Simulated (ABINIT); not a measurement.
# TiP (P6_3/mmc) in ABINIT: notebook

Runs on TiP. Level: PBEsol. Tasks: single point.

All numbers are computed with ABINIT 10.8.3 (patched build); they aren't measurements. Logs are shortened: lines on timing, memory, paths and dates and some standing lists are left out, and cuts for length are marked. The log counts tension as positive stress, the text compression.

## (1) The crystal as given

It takes space group P6_3/mmc (No. 194, hexagonal). Conventional cell: a = 4.234 Å, b = 4.234 Å, c = 4.871 Å, α = 90.00°, β = 90.00°, γ = 120.00°. Around Ti (site symmetry -6m2) lie 5 P at 2.44 Å. P (site symmetry -6m2) is surrounded by 5 Ti at 2.44 Å.

The cell comes from a database or a generator and needn't be the stable form of this composition.

## (2) Single point, PBEsol

run.abi

```
pp_dirpath "./"
pseudos "Ti.upf, P.upf"

acell 4.2339101657 4.2339101656 4.870924 Angstrom
rprim
     1.0000000000     0.0000000000     0.0000000000
    -0.5000000000     0.8660254038     0.0000000000
     0.0000000000     0.0000000000     1.0000000000
ntypat 2
znucl 22 15
natom 4
typat 1 1 2 2
xred
     0.3333333333     0.6666666667     0.2500000000
     0.6666666667     0.3333333333     0.7500000000
     0.6666666667     0.3333333333     0.2500000000
     0.3333333333     0.6666666667     0.7500000000

ecut 1142.878222 eV

kptopt 1
ngkpt 7 7 6
nshiftk 1
shiftk 0.0 0.0 0.0

ixc -116133

nband 21
occopt 3
tsmear 0.05 eV

nstep 100
tolvrs 1.0e-10

iomode 3
prtwf 0
prteig 0
prtebands 0
enunit 2
prtden 1
prtvha 1
prtvclmb 1
prtpot 1
prtelf 1
```

Potentials or basis: PseudoDojo NC SR PBEsol v0.4.1 standard.

On the command line:

```sh
$ abinit run.abi > log 2>&1
```

run.abo:

```text
.Version 10.8.3 of ABINIT
 Symmetries : space group P6_3/m m c (#194); Bravais hP (primitive hexag.)
================================================================================
 Values of the parameters that define the memory need of the present run
     intxc =       0    ionmov =       0      iscf =       7    lmnmax =       6
     lnmax =       6     mgfft =      54  mpssoang =       3    mqgrid =    3001
     natom =       4  nloc_mem =       1    nspden =       1   nspinor =       1
    nsppol =       1      nsym =      24    n1xccc =    2501    ntypat =       2
    occopt =       3   xclevel =       2
       mpw =        6664          nfft =      124416          nkpt =          32
================================================================================
================================================================================

--------------------------------------------------------------------------------
------------- Echo of variables that govern the present computation ------------
--------------------------------------------------------------------------------
 -outvars: echo values of preprocessed input variables --------
            acell      8.0009306549E+00  8.0009306547E+00  9.2047123401E+00 Bohr
              amu      4.78800000E+01  3.09737620E+01
             ecut      4.20000000E+01 Hartree
           enunit           2
              ixc     -116133
         kptrlatt        7    0    0      0    7    0      0    0    6
          kptrlen      5.52282740E+01
            natom           4
            nband          21
            ngfft          48      48      54
             nkpt          32
            nstep         100
             nsym          24
           ntypat           2
           occopt           3
        prtebands           0
           prteig           0
           prtelf           1
           prtpot           1
         prtvclmb           1
           prtvha           1
            prtwf           0
            rprim      1.0000000000E+00  0.0000000000E+00  0.0000000000E+00
                      -5.0000000000E-01  8.6602540380E-01  0.0000000000E+00
                       0.0000000000E+00  0.0000000000E+00  1.0000000000E+00
          spgroup         194
           tolvrs      1.00000000E-10
           tsmear      1.83746611E-03 Hartree
            typat      1  1  2  2
           xangst      3.3333216252E-11  2.4444491739E+00  1.2177310000E+00
                       2.1169550829E+00  1.2222245869E+00  3.6531930000E+00
                       2.1169550829E+00  1.2222245869E+00  1.2177310000E+00
                       3.3333216252E-11  2.4444491739E+00  3.6531930000E+00
            xcart      6.2990649613E-11  4.6193394673E+00  2.3011780850E+00
                       4.0004653275E+00  2.3096697337E+00  6.9035342551E+00
[... 181 lines left out ...]
    2     -0.00000000000000    -0.00000000000000    -0.00000000000000
    3      0.00000000000000    -0.00000000000000    -0.00000000000000
    4      0.00000000000000     0.00000000000000    -0.00000000000000
 frms,max,avg= 3.7267054E-28 7.8571003E-28   0.000E+00  0.000E+00  0.000E+00 h/b

 cartesian forces (eV/Angstrom) at end:
    1     -0.00000000000000    -0.00000000000000    -0.00000000000000
    2     -0.00000000000000    -0.00000000000000    -0.00000000000000
    3      0.00000000000000    -0.00000000000000    -0.00000000000000
    4      0.00000000000000     0.00000000000000    -0.00000000000000
 frms,max,avg= 1.9163490E-26 4.0402834E-26   0.000E+00  0.000E+00  0.000E+00 e/A
 length scales=  8.000930654870  8.000930654681  9.204712340111 bohr
              =  4.233910165700  4.233910165600  4.870924000000 angstroms
 Fermi (or HOMO) energy (hartree) =   0.26696   Average Vxc (hartree)=  -0.38310
 Eigenvalues (hartree) for nkpt=  32  k points:
 kpt#   1, nband= 21, wtk=  0.00340, kpt=  0.0000  0.0000  0.0000 (reduced coord)
  -1.82816   -1.82755   -0.96195   -0.96195   -0.96143   -0.96031   -0.96031   -0.95744
  -0.17362   -0.09561    0.11591    0.14089    0.14089    0.16352    0.16352    0.24618
   0.24618    0.26596    0.29038    0.31569    0.31569
      occupation numbers for kpt#   1
   2.00000    2.00000    2.00000    2.00000    2.00000    2.00000    2.00000    2.00000
   2.00000    2.00000    2.00000    2.00000    2.00000    2.00000    2.00000    1.99998
   1.99998    1.26567    0.00001    0.00000    0.00000
 prteigrs : prtvol=0 or 1, do not print more k-points.

 Fermi (or HOMO) energy (eV) =   7.26435   Average Vxc (eV)= -10.42479
 Eigenvalues (   eV  ) for nkpt=  32  k points:
 kpt#   1, nband= 21, wtk=  0.00340, kpt=  0.0000  0.0000  0.0000 (reduced coord)
 -49.74685  -49.73009  -26.17597  -26.17597  -26.16185  -26.13146  -26.13146  -26.05318
  -4.72457   -2.60172    3.15394    3.83374    3.83374    4.44958    4.44958    6.69881
   6.69881    7.23713    7.90176    8.59028    8.59028
 prteigrs : prtvol=0 or 1, do not print more k-points.

--- !EnergyTerms
iteration_state     : {dtset: 1, }
comment             : Components of total free energy in Hartree
kinetic             :  5.21106169865665E+01
hartree             :  3.49834291415109E+01
xc                  : -2.14328818599234E+01
Ewald energy        : -8.59562353398730E+01
psp_core            :  2.94248236143736E+00
local_psp           : -1.18206439407205E+02
non_local_psp       :  2.97824965385550E+00
internal            : -1.32580778463631E+02
'-kT*entropy'       : -1.07672653289616E-03
total_energy        : -1.32581855190164E+02
total_energy_eV     : -3.60773607078827E+03
band_energy         : -1.70821742685161E+01
...

 Cartesian components of stress tensor (hartree/bohr^3)
  sigma(1 1)=  1.08679442E-04  sigma(3 2)=  0.00000000E+00
  sigma(2 2)=  1.08679442E-04  sigma(3 1)=  0.00000000E+00
  sigma(3 3)=  1.50602136E-04  sigma(2 1)= -8.01139325E-14

-Cartesian components of stress tensor (GPa)         [Pressure= -3.6086E+00 GPa]
- sigma(1 1)=  3.19745958E+00  sigma(3 2)=  0.00000000E+00
- sigma(2 2)=  3.19745958E+00  sigma(3 1)=  0.00000000E+00
- sigma(3 3)=  4.43086781E+00  sigma(2 1)= -2.35703327E-09

== END DATASET(S) ==============================================================
================================================================================

 -outvars: echo values of variables after computation  --------
            acell      8.0009306549E+00  8.0009306547E+00  9.2047123401E+00 Bohr
           etotal     -1.3258185519E+02
            fcart     -6.6677285162E-28 -1.2265334391E-28 -0.0000000000E+00
                      -1.0306583511E-28 -4.7725509070E-28 -0.0000000000E+00
                       4.8588179408E-28 -1.8580160020E-28 -0.0000000000E+00
                       2.8395689265E-28  7.8571003481E-28 -0.0000000000E+00
            rprim      1.0000000000E+00  0.0000000000E+00  0.0000000000E+00
                      -5.0000000000E-01  8.6602540380E-01  0.0000000000E+00
                       0.0000000000E+00  0.0000000000E+00  1.0000000000E+00
           strten      1.0867944213E-04  1.0867944219E-04  1.5060213585E-04
                       0.0000000000E+00  0.0000000000E+00 -8.0113932543E-14
           xangst      3.3333216252E-11  2.4444491739E+00  1.2177310000E+00
                       2.1169550829E+00  1.2222245869E+00  3.6531930000E+00
                       2.1169550829E+00  1.2222245869E+00  1.2177310000E+00
                       3.3333216252E-11  2.4444491739E+00  3.6531930000E+00
             xred      3.3333333333E-01  6.6666666667E-01  2.5000000000E-01
                       6.6666666667E-01  3.3333333333E-01  7.5000000000E-01
                       6.6666666667E-01  3.3333333333E-01  2.5000000000E-01
                       3.3333333333E-01  6.6666666667E-01  7.5000000000E-01
 Calculation completed.
```

It took 6.4 min on 1 thread of Intel Xeon 6975P-C (Granite Rapids), shared host; peak memory 0.15 GiB.

What came out:

- Free energy: -3607.7361 eV
- Pressure: -3.6 GPa
- Band gap on the k mesh: none (metal or under the smearing width)
- Valence electrons inside the program's atomic spheres: Ti 9.55; P 2.87

Stress tensor (GPa, compression positive):
```
-3.20  0.00  0.00
 0.00 -3.20  0.00
 0.00  0.00 -4.43
```

## (3) Single point, PBEsol

run.abi is that of step 2.

Potentials or basis: PseudoDojo NC SR PBEsol v0.4 stringent.

On the command line:

```sh
$ abinit run.abi > log 2>&1
```

Wall time 5.8 min (1 thread of Intel Xeon 6975P-C (Granite Rapids), shared host); peak memory 0.14 GiB.

It converged, with:

```yaml
Free_energy: -3607.7361 eV
Pressure: -3.6 GPa
Band_gap_on_the_k_mesh: none (metal or under the smearing width)
Valence_electrons_inside_the_program's_atomic_spheres: Ti 9.55; P 2.87
```

Stress tensor (GPa, compression positive):
```
-3.20  0.00  0.00
 0.00 -3.20  0.00
 0.00  0.00 -4.43
```

Levels at points of the mesh, in eV from the Fermi level:
```csv
k point,band 13,band 14,band 15,band 16,band 17,band 18,band 19,band 20,band 21
"(0.00, 0.00, 0.00)",-3.43,-2.81,-2.81,-0.57,-0.57,-0.03,0.64,1.33,1.33
"(0.00, 0.00, 0.50)",-3.43,-3.43,-3.43,-3.43,1.11,1.11,1.11,1.11,2.61
```

## (4) Single point, PBEsol

run.abi: that of step 3 with these lines changed.

```diff
@@ -1,3 +1,3 @@
 pp_dirpath "./"
-pseudos "Ti.upf, P.upf"
+pseudos "Ti.GGA_PBE-JTH.xml, P.GGA_PBE-JTH.xml"
 
@@ -18,3 +18,5 @@
 
-ecut 1142.878222 eV
+ecut 544.227725 eV
+pawecutdg 40.0
+pawxcdev 0
 
@@ -32,3 +34,3 @@
 nstep 100
-tolvrs 1.0e-10
+tolvrs 1.0e-9
 
@@ -43,2 +45 @@
 prtpot 1
-prtelf 1
```

Potentials or basis: JTH PAW PBE v2.0.

On the command line:

```sh
$ abinit run.abi > log 2>&1
```

Wall time 52 s (1 thread of Intel Xeon 6975P-C (Granite Rapids), shared host); peak memory 0.17 GiB.

It converged, with:

| Quantity | Value |
| --- | --- |
| Free energy | -3554.7973 eV |
| Pressure | -3.2 GPa |
| Band gap on the k mesh | none (metal or under the smearing width) |
| Valence electrons inside the program's atomic spheres | Ti 10.23; P 1.58 |

Stress tensor (GPa, compression positive):
```
-2.86  0.00  0.00
 0.00 -2.86  0.00
 0.00  0.00 -3.97
```

Levels at points of the mesh, in eV from the Fermi level:
```csv
k point,band 13,band 14,band 15,band 16,band 17,band 18,band 19,band 20,band 21
"(0.00, 0.00, 0.00)",-3.43,-2.82,-2.82,-0.57,-0.57,-0.03,0.65,1.33,1.33
"(0.00, 0.00, 0.50)",-3.43,-3.43,-3.43,-3.43,1.11,1.11,1.11,1.11,2.61
```

Caveat: the PAW data sets were made with another functional, which shifts forces and pressure a little.

## (5) Summary

```tsv
potentials or basis	cutoff (eV)	fine-grid cutoff	gap on the mesh (eV)	pressure (GPa)
PseudoDojo NC SR PBEsol v0.4.1 standard	1143	-	none	-3.6
PseudoDojo NC SR PBEsol v0.4 stringent	1143	-	none	-3.6
JTH PAW PBE v2.0	544	1088.46 eV	none	-3.2
```

Alike in all rows: task single point; level PBEsol; no spin polarisation; cell as given; k mesh 7 × 7 × 6; smearing fermi-dirac 0.05 eV.

Caveats: the PAW data sets were made with another functional, which shifts forces and pressure a little (some runs).

Total energies depend on the potentials used, so only differences within one code and one set of settings carry meaning.
